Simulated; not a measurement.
**Calculated gradients around a point defect for ZnS with Ag replacing Zn**

Defect: Ag replacing Zn, cell charge -1, 32 atoms; a supercell of ZnS (space group P6_3mc) built from a COD entry, with all atoms left at the host's positions.

Space group P3m1 (No. 156); a = 7.6454, c = 12.5200 Å, γ = 120.00°.

| site | Wyckoff | site symmetry | x | y | z |
| --- | --- | --- | --- | --- | --- |
| Zn1 | 3d | .m. | 0.8333 | 0.6667 | 0.0000 |
| Zn3 | 1b | 3m. | 0.3333 | 0.6667 | 0.0000 |
| Zn5 | 3d | .m. | 0.8333 | 0.6667 | 0.5000 |
| Zn7 | 1b | 3m. | 0.3333 | 0.6667 | 0.5000 |
| Ag | 1a | 3m. | 0.0000 | 0.0000 | 0.2500 |
| Zn10 | 3d | .m. | 0.0000 | 0.5000 | 0.2500 |
| Zn13 | 3d | .m. | 0.1667 | 0.8333 | 0.7500 |
| Zn16 | 1c | 3m. | 0.6667 | 0.3333 | 0.7500 |
| S17 | 3d | .m. | 0.8333 | 0.6667 | 0.1875 |
| S19 | 1b | 3m. | 0.3333 | 0.6667 | 0.1875 |
| S21 | 3d | .m. | 0.8333 | 0.6667 | 0.6875 |
| S23 | 1b | 3m. | 0.3333 | 0.6667 | 0.6875 |
| S25 | 1a | 3m. | 0.0000 | 0.0000 | 0.4375 |
| S26 | 3d | .m. | 0.0000 | 0.5000 | 0.4375 |
| S29 | 3d | .m. | 0.1667 | 0.8333 | 0.9375 |
| S32 | 1c | 3m. | 0.6667 | 0.3333 | 0.9375 |

One atom of each set is listed.

Computed with an electronic-structure code: DFT, PBE, plane waves and PAW, scalar-relativistic, 420 eV cutoff, Γ-centred 3×3×2 k-points, Fermi–Dirac smearing 0.01 eV, cell charge -1.

C_Q = eQV_zz/h, which is 24.18 MHz for Q = 1 b and V_zz = 10²¹ V/m²; η = (V_xx − V_yy)/V_zz.

Moments used: Q(33S) = -69.40 mb; Q(67Zn) = 122.0 mb. A dash for C_Q marks nuclei without such a moment.

The last gradient column comes from a run on the pure host: its own cell of 8 atoms at the same lattice, PBE, 10×10×3 k-points, atoms as given. Small differences can come from the two k-meshes.

Q: List the sites by distance from the defect with their parameters.

A: The run is not spin-polarised.

```json
{"site": "Ag", "atoms alike": "1", "distance (Å)": "0.00", "to the next image (Å)": "7.65", "V_zz (10²¹ V/m²)": "1.43", "η": "0.00", "C_Q (MHz)": "–", "V_zz (η) in the pure host": "Zn 0.007 (0.00)"}
{"site": "S17", "atoms alike": "3", "distance (Å)": "2.34", "to the next image (Å)": "5.89", "V_zz (10²¹ V/m²)": "-4.61", "η": "0.35", "C_Q (MHz)": "7.73", "V_zz (η) in the pure host": "0.098 (0.00)"}
{"site": "S25", "atoms alike": "1", "distance (Å)": "2.35", "to the next image (Å)": "8.00", "V_zz (10²¹ V/m²)": "-3.76", "η": "0.00", "C_Q (MHz)": "6.31", "V_zz (η) in the pure host": "0.18 (0.00)"}
{"site": "Zn10", "atoms alike": "3", "distance (Å)": "3.82", "to the next image (Å)": "3.82", "V_zz (10²¹ V/m²)": "1.43", "η": "0.27", "C_Q (MHz)": "4.23", "V_zz (η) in the pure host": "0.007 (0.00)"}
{"site": "Zn1", "atoms alike": "3", "distance (Å)": "3.83", "to the next image (Å)": "6.63", "V_zz (10²¹ V/m²)": "-1.12", "η": "0.46", "C_Q (MHz)": "-3.31", "V_zz (η) in the pure host": "0.18 (0.00)"}
{"site": "Zn5", "atoms alike": "3", "distance (Å)": "3.83", "to the next image (Å)": "6.63", "V_zz (10²¹ V/m²)": "-1.19", "η": "0.49", "C_Q (MHz)": "-3.50", "V_zz (η) in the pure host": "0.18 (0.00)"}
{"site": "S19", "atoms alike": "1", "distance (Å)": "4.48", "to the next image (Å)": "4.48", "V_zz (10²¹ V/m²)": "1.39", "η": "0.00", "C_Q (MHz)": "-2.33", "V_zz (η) in the pure host": "0.098 (0.00)"}
{"site": "S26", "atoms alike": "3", "distance (Å)": "4.49", "to the next image (Å)": "4.49", "V_zz (10²¹ V/m²)": "0.51", "η": "0.07", "C_Q (MHz)": "-0.858", "V_zz (η) in the pure host": "0.18 (0.00)"}
{"site": "S29", "atoms alike": "3", "distance (Å)": "4.49", "to the next image (Å)": "7.03", "V_zz (10²¹ V/m²)": "0.54", "η": "0.81", "C_Q (MHz)": "-0.902", "V_zz (η) in the pure host": "0.18 (0.00)"}
{"site": "Zn3", "atoms alike": "1", "distance (Å)": "5.41", "to the next image (Å)": "5.41", "V_zz (10²¹ V/m²)": "-0.24", "η": "0.00", "C_Q (MHz)": "-0.702", "V_zz (η) in the pure host": "0.18 (0.00)"}
{"site": "Zn7", "atoms alike": "1", "distance (Å)": "5.41", "to the next image (Å)": "5.41", "V_zz (10²¹ V/m²)": "0.67", "η": "0.00", "C_Q (MHz)": "1.98", "V_zz (η) in the pure host": "0.18 (0.00)"}
{"site": "S32", "atoms alike": "1", "distance (Å)": "5.90", "to the next image (Å)": "5.90", "V_zz (10²¹ V/m²)": "0.28", "η": "0.00", "C_Q (MHz)": "-0.466", "V_zz (η) in the pure host": "0.18 (0.00)"}
{"site": "S23", "atoms alike": "1", "distance (Å)": "7.03", "to the next image (Å)": "7.03", "V_zz (10²¹ V/m²)": "-0.30", "η": "0.00", "C_Q (MHz)": "0.506", "V_zz (η) in the pure host": "0.098 (0.00)"}
{"site": "Zn16", "atoms alike": "1", "distance (Å)": "7.66", "to the next image (Å)": "7.66", "V_zz (10²¹ V/m²)": "-0.50", "η": "0.00", "C_Q (MHz)": "-1.47", "V_zz (η) in the pure host": "0.007 (0.00)"}
```

The nearest sites are listed, then the nearest (where missing) and the farthest of each element: 14 of 16 sites, with |V_zz| up to 0.83 on the others.

Against the pure host, among the host's own atoms, the gradient tensor moves most on S17 at 2.34 Å, by 4.57 along its most changed direction (V_zz from 0.098 to -4.61, now along another axis); on Zn16, the farthest listed (7.66 Å), it moves by 0.51. On S17, Zn5 and S26 the largest value lies along another axis than in the host, so the two V_zz can't be compared directly. On S25, Zn1, Zn3 and S23 the defect's part outweighs the host's, and V_zz turns sign along the same axis.

The impurity has 4 S at 2.34–2.35 Å.

The defect repeats with the cell of 32 atoms, so it feels its images. Zn10, S19, S26, Zn3, Zn7, S32 and S23 and others lie about as near to a second image as to the first, so V_zz and η there (zeros too) aren't those beside a lone defect. A uniform background compensates the cell's charge. Without spin–orbit coupling (the program notes it for Ag) the gradients can shift by some per cent, and by up to a factor of two as the program warns. The neighbours have not yet relaxed around the defect (largest force 1.6 eV/Å), and relaxing can change the values around it severalfold.

The run took 2.1 min of wall time (2.1 min of CPU time) and 1.3 GiB at its peak, on 1 thread of Arm Neoverse V2 (aarch64; 8 cores open to the job, memory cap 3.0 GiB, no GPU), a shared host with a load of 0.6 a core.
